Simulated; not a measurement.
Input file:

```yaml
crystal:
  lattice:
    - [0.0150308491, 2.273737043, 2.2185938831]
    - [2.3311562384, 0.0314588685, 2.2021658637]
    - [2.3771051158, 2.3032579009, -0.0144900089]
  atoms:
    - { symbol: Ga, position: [0.0553560978, -0.015293983, -0.0071865967] }
    - { symbol: "N", position: [0.6946439022, 0.765293983, 0.7571865967] }
basis:
  ecutwfc: 420
kpoints:
  mp_grid: { grid: [10, 10, 10] }
hamiltonian:
  xc: pbesol
scf:
  occupations: { method: gaussian, width: 0.02 }
output:
  forces: true
  stress: true
  eigenvalues: true
  write_density: true
  write_potential: true
  elf: true
  volumetric_format: npy
```

Command:
```bash
dft run input.yaml --threads 1 --pin off --max-ram 1331MiB --backend cpu --events-out ev --progress --plain --runs-dir out
```

Method: DFT PBEsol, scalar-relativistic, plane waves, PAW.

Part of what the program printed, abridged:

```
Pseudopotentials: kind: paw
Pseudopotential: Ga, paw, valence charge 13, recommended cutoff 420 eV (normal)
Pseudopotential: N, paw, valence charge 5, recommended cutoff 420 eV (normal)
Functional definition: PBEsol
Crystal: 2 atoms, lattice volume = 23.649 Å³
Basis set: ecut = 420 eV, 481 PW (Γ), exchange–correlation on 48×48×48 points (8 copies of the dense FFT grid, shifted against one another)
Bands: 13, of which v1, the nominal top of the filled ones, is band 9 counted from 1 (8 counted from 0)
Symmetry: 1 space group operations
Space group: P1 (ITA 1), of the structure as read, at distance tolerance 2.9e-5 Å
k-points: 504 of 1000 (time reversal used)
Initial density: superposition of atomic densities (neutral atoms: chi_scale 0, normalization atom), corrected by the library's trained network
Initial wavefunctions: pseudopotential atomic-orbital guess
Functional: x = pbesol(κ = 0.804, μ = 0.12345679), c = pbesol(β = 0.046)
SCF iter   1: F=—  HF=-4122.023467 eV  |F-HF|=—  |Δ(HF+E_count)|=         —  Δρ=1.18e-2  dr2=3.29e-2  ethr=1.77e-3  ⟨swp⟩=5.1  Hψ=36070  notcnv=0
SCF iter   2: F=—  HF=-4122.015727 eV  |F-HF|=—  |Δ(HF+E_count)|=   7.74e-3  Δρ=3.96e-3  dr2=4.20e-3  ethr=1.83e-4  ⟨swp⟩=2.0  Hψ=12600  notcnv=0
SCF iter   3: F=—  HF=-4122.014787 eV  |F-HF|=—  |Δ(HF+E_count)|=   9.39e-4  Δρ=1.04e-3  dr2=1.14e-4  ethr=2.33e-5  ⟨swp⟩=2.7  Hψ=12339  notcnv=0
SCF iter   4: F=—  HF=-4122.014697 eV  |F-HF|=—  |Δ(HF+E_count)|=   9.05e-5  Δρ=3.16e-4  dr2=8.28e-6  ethr=6.32e-7  ⟨swp⟩=2.0  Hψ=10451  notcnv=0
SCF iter   5: F=—  HF=-4122.014700 eV  |F-HF|=—  |Δ(HF+E_count)|=   2.80e-6  Δρ=3.56e-5  dr2=2.33e-7  ethr=4.60e-8  ⟨swp⟩=2.0  Hψ=11107  notcnv=0
SCF iter   6: F=-4122.014700 eV  HF=-4122.014700 eV  |F-HF|=4.29e-9  |Δ(HF+E_count)|=   4.11e-8  Δρ=8.50e-6  dr2=7.23e-9  ethr=5.56e-10  ⟨swp⟩=8.5  Hψ=38117  notcnv=0
SCF 1 converged in 6 iterations: F = -4122.014700 eV  dr2 = 7.23e-9
SCF converged after 6 iterations
Free energy (F): -4122.014700 eV
Harris-Foulkes:  -4122.014700 eV  (|F-HF|=4.29e-9)
Internal energy: -4122.014700 eV  (E = F + TS)
E sigma→0 (E₀):  -4122.014700 eV
Fermi energy:    9.924928 eV
--- Per-component energies (eV) ---
  E_band       = -18.483843
  E_kinetic    = 246.481185
  E_local      = -1993.922232  (includes V_loc(G=0)·N_el)
  E_nonlocal   = 475.163330
  E_hartree    = 911.377417
  E_xc         = -127.663720
  E_vxc        = -133.742920  (∫ρ·V_xc dr)
  E_paw        = -2074.927068  (= ΣΔE_a)
  E_vpaw       = -435.218189  (= ΣTr[D̂ρ^β])
  E_aug_tail   = -0.000041  (compensation charges beyond the density's cutoff)
  E_ewald      = -1559.414649
  E_core_change = 0.891077  (= ΣΔE_core)
  E_smearing   =  0.000000  (= −TS)
--- Forces (eV/Å), atoms counted from 1 ---
  atom   1  Ga     3.84765243    -3.80813146    -3.70313694
  atom   2  N     -3.84763814     3.80812251     3.70312605
--- Stress (GPa, compression-positive) ---
        6.119715     -20.427534     -16.860911
      -20.427535       3.851071      16.164991
      -16.860912      16.164991       7.837034
  P = ⅓ Tr σ = 5.9359 GPa (59.359 kbar)
--- Band table (eV; the first three rows and the last of 504) ---
  k-point 0: bands = ["-7.1110", "-4.6228", "-4.5755", "-4.4340", "-4.3550", "-4.3458", "8.1733", "9.2249", "9.3630", "10.4868", "18.6130", "19.0510", "20.3212"]
  k-point 1: bands = ["-7.0239", "-4.6311", "-4.5699", "-4.3751", "-4.3509", "-4.3346", "7.5974", "8.5741", "9.2955", "11.4183", "18.0281", "19.0084", "20.7043"]
  k-point 2: bands = ["-6.8037", "-4.6368", "-4.5577", "-4.3626", "-4.3415", "-4.1256", "5.9919", "8.1708", "9.1806", "12.4908", "17.2341", "18.8478", "21.1754"]
  k-point 503: bands = ["-6.4498", "-4.6238", "-4.5618", "-4.3237", "-4.3028", "-2.8210", "2.6391", "7.3016", "8.8928", "13.0137", "17.2579", "18.1575", "20.0594"]
```

The calculation finished and met its thresholds.

Timing: the PBEsol single point behind this (2 atoms in its input) took 40 s on one thread (processor not recorded). The program was a development build.
